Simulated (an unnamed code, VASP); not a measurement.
## Two plane-wave programs on ScAg

The input INCAR:

```
  PREC = Accurate
  ENCUT = 520
  EDIFF = 1E-6
  ISMEAR = 0
  SIGMA = 0.1
  LREAL = F
  LASPH = T
  NELM = 100
  ALGO = Fast
  ISIF = 2
  LWAVE = F
  LCHARG = T
  GGA = PS
  LELF = T
  LVHAR = T
  NBANDS = 18
```

File KPOINTS:

```
Automatic mesh
0
Gamma
  12 12 12
```

File POSCAR:

```
ScAg
1.0
    3.4668990800      0.0000000000      0.0000000000
    0.0000000000      3.4668990800      0.0000000000
    0.0000000000      0.0000000000      3.4668990800
Sc Ag
1 1
Direct
    0.5000000000      0.5000000000      0.5000000000
    0.0000000000      0.0000000000      0.0000000000
```

Input for the unnamed code:

```yaml
crystal:
  lattice:
    - [3.46689908, 0.0, 0.0]
    - [0.0, 3.46689908, 0.0]
    - [0.0, 0.0, 3.46689908]
  atoms:
    - { symbol: Sc, position: [0.5, 0.5, 0.5] }
    - { symbol: Ag, position: [0.0, 0.0, 0.0] }
basis:
  ecutwfc: 420
kpoints:
  mp_grid: { grid: [12, 12, 12] }
hamiltonian:
  xc: pbesol
scf:
  occupations: { method: gaussian, width: 0.1 }
output:
  forces: true
  stress: true
  eigenvalues: true
```

Alike in both runs: task single point; functional PBEsol; k mesh 12 × 12 × 12; occupations gaussian, width 0.1 eV; no spin polarisation.

|  | VASP | unnamed code |
| --- | --- | --- |
| version | VASP 6.6.1 | unnamed code |
| potentials or method | VASP PAW PBE potentials, release 64 (Sc_sv, Ag) | scalar-relativistic, plane waves, PAW |
| plane-wave cutoff (eV) | 520 | 420 |
| valence electrons in the cell | 22 | 30 |

|  | VASP | unnamed code | unnamed code less VASP |
| --- | --- | --- | --- |
| gap on the k mesh at the Fermi level (eV) | none | none | - |
| pressure (GPa) | -5.8 | -5.8 | -0.05 |

A gap of «none» marks a metal or a gap that the smearing closes. With one functional, cell and mesh, what is left measures potentials, basis and numerics. The two sets of potentials don't hold the same shells in valence.

Caveats: the PAW data sets were made with another functional, which shifts forces and pressure a little (VASP).

Cost of the runs:

- unnamed code: 14 s of wall time on 1 thread (processor not recorded), started by `dft run input.yaml --threads 1 --pin off --max-ram 1331MiB --backend cpu --events-out ev --progress --plain --runs-dir out`.

Each time is that of a single run on a shared host, so it is rough. A run may also have computed things that aren't shown. The unnamed code was a development build.
